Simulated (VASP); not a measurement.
# KCl (Pm-3m) in VASP: a series of runs, part 2 of 2

VASP 6.6.1.

## Step 4: Single point, LDA

Contents of INCAR:

```
ALGO = Normal
EDIFF = 1E-7
ENCUT = 520
ISIF = 2
ISMEAR = 0
LASPH = True
LCHARG = False
LREAL = False
LWAVE = False
NBANDS = 15
NELM = 80
PREC = Accurate
SIGMA = 0.02
```

Contents of KPOINTS:

```
k-points
0
Gamma
  6 6 6
```

Contents of POSCAR:

```
KCl
1.0
    3.6340000000      0.0000000000      0.0000000000
    0.0000000000      3.6340000000      0.0000000000
    0.0000000000      0.0000000000      3.6340000000
K Cl
1 1
Direct
    0.0000000000      0.0000000000      0.0000000000
    0.5000000000      0.5000000000      0.5000000000
```

Potentials or basis: VASP PAW LDA potentials, release 64 (K_sv, Cl).

The run is started by

```
$ cat potpaw_LDA.64/K_sv/POTCAR potpaw_LDA.64/Cl/POTCAR > POTCAR
$ mpirun -np 1 vasp_std > vasp.out
```

OUTCAR:

```text
EDIFF = 1E-7
   ENCUT = 520
   ISIF = 2
   ISMEAR = 0
   LASPH = True
   LREAL = False
   NELM = 80
   PREC = Accurate

 ion  position               nearest neighbor table
   1  0.000  0.000  0.000-   2 3.15   2 3.15   2 3.15   2 3.15   2 3.15   2 3.15   2 3.15   2 3.15

   2  0.500  0.500  0.500-   1 3.15   1 3.15   1 3.15   1 3.15   1 3.15   1 3.15   1 3.15   1 3.15

  LATTYP: Found a simple cubic cell.
 ALAT       =     3.6340000000

  Lattice vectors:

 A1 = (   3.6340000000,   0.0000000000,   0.0000000000)
 A2 = (   0.0000000000,   3.6340000000,   0.0000000000)
 A3 = (   0.0000000000,   0.0000000000,   3.6340000000)

Analysis of symmetry for initial positions (statically):
=====================================================================
 Subroutine PRICEL returns:
 Original cell was already a primitive cell.

 Routine SETGRP: Setting up the symmetry group for a
 simple cubic supercell.

 Subroutine GETGRP returns: Found 48 space group operations
 (whereof 48 operations were pure point group operations)
 out of a pool of 48 trial point group operations.

The static configuration has the point symmetry O_h .

Analysis of symmetry for dynamics (positions and initial velocities):
=====================================================================
 Subroutine PRICEL returns:
 Original cell was already a primitive cell.

 Routine SETGRP: Setting up the symmetry group for a
 simple cubic supercell.

 Subroutine GETGRP returns: Found 48 space group operations
 (whereof 48 operations were pure point group operations)
 out of a pool of 48 trial point group operations.

The dynamic configuration has the point symmetry O_h .

 Subroutine INISYM returns: Found 48 space group operations
 (whereof 48 operations are pure point group operations),
 and found     1 'primitive' translations

----------------------------------------------------------------------------------------

                                     Primitive cell

  volume of cell :      47.9904

  direct lattice vectors                    reciprocal lattice vectors
     3.634000000  0.000000000  0.000000000     0.275178866  0.000000000  0.000000000
     0.000000000  3.634000000  0.000000000     0.000000000  0.275178866  0.000000000
     0.000000000  0.000000000  3.634000000     0.000000000  0.000000000  0.275178866

  length of vectors
     3.634000000  3.634000000  3.634000000     0.275178866  0.275178866  0.275178866

  position of ions in fractional coordinates (direct lattice)
     0.000000000  0.000000000  0.000000000
     0.500000000  0.500000000  0.500000000

  ion indices of the primitive-cell ions
   primitive index   ion index
                 1           1
                 2           2

----------------------------------------------------------------------------------------

 KPOINTS: k-points

Automatic generation of k-mesh.
 Grid dimensions read from file:
 generate k-points for:    6    6    6

 Generating k-lattice:

  Cartesian coordinates                     Fractional coordinates (reciprocal lattice)
     0.045863144  0.000000000  0.000000000     0.166666667  0.000000000  0.000000000
     0.000000000  0.045863144  0.000000000     0.000000000  0.166666667  0.000000000
[... 36 lines left out ...]
   number of dos      NEDOS =    301   number of ions     NIONS =      2
   total plane-waves  NPLWV =  21952
   dimension x,y,z NGX =    28 NGY =   28 NGZ =   28
   dimension x,y,z NGXF=    56 NGYF=   56 NGZF=   56
   ions per type =               1   1
   NGX,Y,Z   is equivalent  to a cutoff of  12.81, 12.81, 12.81 a.u.
   NGXF,Y,Z  is equivalent  to a cutoff of  25.62, 25.62, 25.62 a.u.
 SYSTEM =  unknown system
   PREC   = accura    normal or accurate (medium, high low for compatibility)
   ISTART =      0    job   : 0-new  1-cont  2-samecut
   ICHARG =      2    charge: 1-file 2-atom 10-const
   ISPIN  =      1    spin polarized calculation?
   LNONCOLLINEAR =      F non collinear calculations
   LSORBIT =      F    spin-orbit coupling
   LASPH  =      T    aspherical Exc in radial PAW
   ENCUT  =  520.0 eV  38.22 Ry    6.18 a.u.   6.76  6.76  6.76*2*pi/ulx,y,z
   NELM   =     80;   NELMIN=  2; NELMDL= -5     # of ELM steps
   EDIFF  = 0.1E-06   stopping-criterion for ELM
   LREAL  =      F    real-space projection
   EDIFFG = 0.1E-05   stopping-criterion for IOM
   NSW    =      0    number of steps for IOM
   IBRION =     -1    ionic relax: 0-MD 1-quasi-New 2-CG
   NFREE  =      0    steps in history (QN), initial steepest desc. (CG)
   ISIF   =      2    stress and relaxation
   ISYM   =      2    0-nonsym 1-usesym 2-fastsym
   POTIM  = 0.5000    time-step for ionic-motion
   TEBEG  =    0.0;   TEEND  =   0.0 temperature during run
   PSTRESS=    0.0 pullay stress
   NELECT =      16.0000    total number of electrons
   NUPDOWN=      -1.0000    fix difference up-down
   EMIN   =  10.00;   EMAX   =-10.00  energy-range for DOS
   EFERMI =   0.00;   METHOD = LEGACY
   ISMEAR =     0;   SIGMA  =   0.02  broadening in eV -4-tet -1-fermi 0-gaus
   EFERMI_NEDOS =   21; number of points for ismear=-14 and -15
   IALGO  =     38    algorithm
   IMIX   =      4    mixing-type and parameters
     AMIX     =   0.40;   BMIX     =  1.00
     AMIX_MAG =   1.60;   BMIX_MAG =  1.00
  volume/ion in A,a.u.               =      24.00       161.93
  Fermi-wavevector in a.u.,A,eV,Ry     =   1.135176  2.145172 17.532804  1.288625
  Thomas-Fermi vector in A             =   2.271881
   LORBIT       =      0    0 simple, 1 ext, 2 COOP (PROOUT), +10 PAW based schemes
   GGA     = CA    functional components
   LHFCALC =     F    Hartree Fock is set to
   AEXX    =    0.0000 exact exchange contribution
   IVDW    =     0    specifies the selected vdW correction
   LEPSILON=     F    determine dielectric tensor
   LRPA    =     F    only Hartree local field effects (RPA)
 non-spin polarized calculation
 Gauss-broadening in eV      SIGMA  =   0.02
  energy-cutoff  :      520.00
  volume of cell :       47.99
 maximum number of plane-waves:      1328
 NGX is ok and might be reduce to    28
   NGX = 13   NGY = 13   NGZ = 13

 number of electron      16.0000001 magnetization

 Free energy of the ion-electron system (eV)
  ---------------------------------------------------
  ext. energy  EPLUGINS =         0.00000000
  ---------------------------------------------------
  free energy    TOTEN  =        -7.34800067 eV

  energy without entropy =       -7.34800067  energy(sigma->0) =       -7.34800067

 E-fermi :  -0.0636     XC(G=0):  -9.3529

 val. band max:       -0.1556145221   @ k =   0.5000   0.5000   0.0000
 cond. band min:       4.9808566994   @ k =   0.0000   0.0000   0.0000
 fundamental gap:      5.1364712215
 Fermi energy:        -0.0635976830

 k-point     1 :       0.0000    0.0000    0.0000
  band No.  band energies     occupation
      1     -27.6104      2.00000
      2     -12.9937      2.00000
      3     -11.1884      2.00000
      4     -11.1884      2.00000
      5     -11.1884      2.00000
      6      -0.3951      2.00000
      7      -0.3951      2.00000
      8      -0.3951      2.00000
      9       4.9809      0.00000
     10       5.8695      0.00000
     11       5.8695      0.00000
     12      10.7400      0.00000
     13      10.7400      0.00000
     14      10.7400      0.00000
[... 329 lines left out ...]
      2     -12.3601      2.00000
      3     -11.4762      2.00000
      4     -11.4762      2.00000
      5     -11.4762      2.00000
      6      -1.9733      2.00000
      7      -1.9733      2.00000
      8      -1.9733      2.00000
      9       8.8418      0.00000
     10       8.8418      0.00000
     11       8.8418      0.00000
     12      10.2633      0.00000
     13      10.2633      0.00000
     14      10.2633      0.00000
     15      12.8021      0.00000

------------------------ aborting loop because EDIFF is reached ----------------------------------------

  FORCE on cell =-STRESS in cart. coord.  units (eV):
  Direction    XX          YY          ZZ          XY          YZ          ZX
  --------------------------------------------------------------------------------------
  -------------------------------------------------------------------------------------
  Total        0.0452126      0.0452126      0.0452126      0.0000000      0.0000000     -0.0000000
  in kB        1.5094366      1.5094366      1.5094366      0.0000000      0.0000000     -0.0000000
  external PRESSURE =       1.5094366 kB  Pullay stress =       0.0000000 kB

 VOLUME and BASIS-vectors are now :
 -----------------------------------------------------------------------------
  energy-cutoff  :      520.00
  volume of cell :       47.99
      direct lattice vectors                 reciprocal lattice vectors
     3.634000000  0.000000000  0.000000000     0.275178866  0.000000000  0.000000000
     0.000000000  3.634000000  0.000000000     0.000000000  0.275178866  0.000000000
     0.000000000  0.000000000  3.634000000     0.000000000  0.000000000  0.275178866

 POSITION                                       TOTAL-FORCE (eV/Angst)
 -----------------------------------------------------------------------------------
      0.00000      0.00000      0.00000         0.000000      0.000000      0.000000
      1.81700      1.81700      1.81700         0.000000      0.000000      0.000000
 -----------------------------------------------------------------------------------
    total drift:                               -0.000000      0.000000      0.000000

  FREE ENERGIE OF THE ION-ELECTRON SYSTEM (eV)
  ---------------------------------------------------
  free  energy   TOTEN  =        -7.3480006711 eV

  energy  without entropy=       -7.3480006711  energy(sigma->0) =       -7.34800067
```

OSZICAR:

```text
N       E                     dE             d eps       ncg     rms          rms(c)
DAV:   1     0.112574413135E+03    0.11257E+03   -0.74652E+03   600   0.996E+02
DAV:   2    -0.200827663209E+01   -0.11458E+03   -0.10399E+03   813   0.266E+02
DAV:   3    -0.746762841744E+01   -0.54594E+01   -0.54325E+01   838   0.499E+01
DAV:   4    -0.761883499493E+01   -0.15121E+00   -0.15118E+00   858   0.836E+00
DAV:   5    -0.762024211304E+01   -0.14071E-02   -0.14071E-02   873   0.868E-01    0.387E+00
DAV:   6    -0.738619200565E+01    0.23405E+00   -0.22734E-01   719   0.337E+00    0.323E+00
DAV:   7    -0.735163743729E+01    0.34555E-01   -0.58788E-02   796   0.184E+00    0.182E+00
DAV:   8    -0.734813273825E+01    0.35047E-02   -0.15404E-02   804   0.926E-01    0.242E-01
DAV:   9    -0.734798035903E+01    0.15238E-03   -0.58598E-04   791   0.156E-01    0.929E-02
DAV:  10    -0.734800283319E+01   -0.22474E-04   -0.86763E-05   808   0.723E-02    0.304E-02
DAV:  11    -0.734800044105E+01    0.23921E-05   -0.11273E-05   796   0.226E-02    0.843E-03
DAV:  12    -0.734800066330E+01   -0.22225E-06   -0.37516E-07   778   0.566E-03    0.187E-03
DAV:  13    -0.734800067114E+01   -0.78458E-08   -0.20366E-08   566   0.133E-03
   1 F= -.73480007E+01 E0= -.73480007E+01  d E =-.100482E-12
```

stdout:

```text
POSCAR found type information on POSCAR K Cl
 POSCAR found :  2 types and       2 ions
 scaLAPACK will be used
 LDA part: xc-table for (Slater(with rela. corr.)+CA(PZ))
 , standard interpolation
 POSCAR, INCAR and KPOINTS ok, starting setup
 FFT: planning ... GRIDC
 FFT: planning ... GRID_SOFT
 FFT: planning ... GRID
 WAVECAR not read
 entering main loop
```

Wall time 7 s (1 thread of Intel Xeon Platinum 8488C (Sapphire Rapids), shared host); peak memory 0.14 GiB.

Results:

```yaml
Free_energy: -7.3480 eV
Pressure: 0.2 GPa
Band_gap_on_the_k_mesh: 5.14 eV, indirect (least direct gap 5.38 eV)
```

## Step 5: Single point, LDA

INCAR is that of step 4.

Contents of KPOINTS:

```
k-points
0
Gamma
  8 8 8
```

POSCAR is that of step 4.

The run is started by

```
$ cat potpaw_LDA.64/K_sv/POTCAR potpaw_LDA.64/Cl/POTCAR > POTCAR
$ mpirun -np 1 vasp_std > vasp.out
```

Run time: 12 s. Hardware: 1 thread of Intel Xeon Platinum 8488C (Sapphire Rapids), shared host; peak memory 0.15 GiB.

Results (log left out):

* Free energy: -7.3481 eV
* Pressure: 0.1 GPa
* Band gap on the k mesh: 5.14 eV, indirect (least direct gap 5.38 eV)

Levels at points of the mesh, in eV from the valence-band top:
| k point | band 5 | band 6 | band 7 | band 8 | band 9 | band 10 | band 11 | band 12 |
| --- | --- | --- | --- | --- | --- | --- | --- | --- |
| (0.00, 0.00, 0.00) | -11.03 | -0.24 | -0.24 | -0.24 | 5.14 | 6.03 | 6.03 | 10.90 |
| (0.50, 0.00, 0.00) | -10.82 | -2.34 | -0.31 | -0.31 | 7.63 | 8.18 | 8.86 | 9.90 |
| (0.50, 0.50, 0.00) | -10.93 | -1.49 | -1.49 | 0.00 | 5.88 | 7.17 | 8.81 | 8.81 |
| (0.50, 0.50, 0.50) | -11.32 | -1.82 | -1.82 | -1.82 | 9.00 | 9.00 | 9.00 | 10.42 |

A k mesh can miss the band edges. As with any semilocal functional, this LDA gap is likely too small.

## Step 6: The runs side by side

| k mesh | mesh quality | gap on the mesh (eV) | pressure (GPa) |
| --- | --- | --- | --- |
| 4 × 4 × 4 | coarse | 5.13 | 0.2 |
| 6 × 6 × 6 | not flagged | 5.14 | 0.2 |
| 8 × 8 × 8 | not flagged | 5.14 | 0.1 |

Alike in all rows: task single point; level LDA; potentials or basis VASP PAW LDA potentials, release 64 (K_sv, Cl); no spin polarisation; cell as given; cutoff (eV) 520; smearing gaussian 0.02 eV.

Caveats: some runs use coarse meshes.

Total energies depend on the potentials used, so only differences within one code and one set of settings carry meaning.
